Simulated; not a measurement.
A crystal relaxed with r2SCAN in a PAW code has space group P2_12_12_1 (No. 19) and a = 6.031 Å, b = 6.533 Å, c = 11.337 Å.

```tsv
atom	site	x	y	z
Xx	4a	0.4005	0.3824	0.9155
Xx	4a	0.6683	0.6502	0.2188
P	4a	0.1691	0.6870	0.1016
P	4a	0.9078	0.5812	0.9712
```

With r2SCAN the gap is 1.36 eV and direct, at Γ. The HSE06 gap is direct at Γ: 1.77 eV. The PBE gap is direct at Γ: 1.09 eV. Meshes: r2SCAN 4×4×2, HSE06 4×2×2, PBE 4×4×2. r2SCAN's ε∞ is 7.8, 4.7 and 4.6 along x, y and z.

Problem. Which element is Xx?
A. Na
B. Rb
C. K
D. Cs

Solution. C. Xx is K: KP (P2_12_12_1) from a database structure. Around K lie 7 P at 3.22–3.73 Å; around K lie 7 P at 3.19–3.78 Å; around P lie 2 P at 2.25–2.27 Å and 7 K at 3.22–3.78 Å; around P lie 2 P at 2.25–2.27 Å and 7 K at 3.19–3.73 Å.

No spin polarisation and no zero-point or thermal motion.

The meshes of the hybrids are coarse, so their gaps aren't converged to the digits shown.

For a response run the program warns that the ground state's bands aren't all converged, so ε∞ carries an extra error.

Run times: 7 timed runs behind this (inputs of 16 atoms) took 7.5 s to 2.1 min of wall time each (median 18 s), on one NVIDIA H100 GPU, with 2 threads of AMD EPYC 7R13 (Zen 3). The hosts were shared, so the times are rough. The program was a development build.
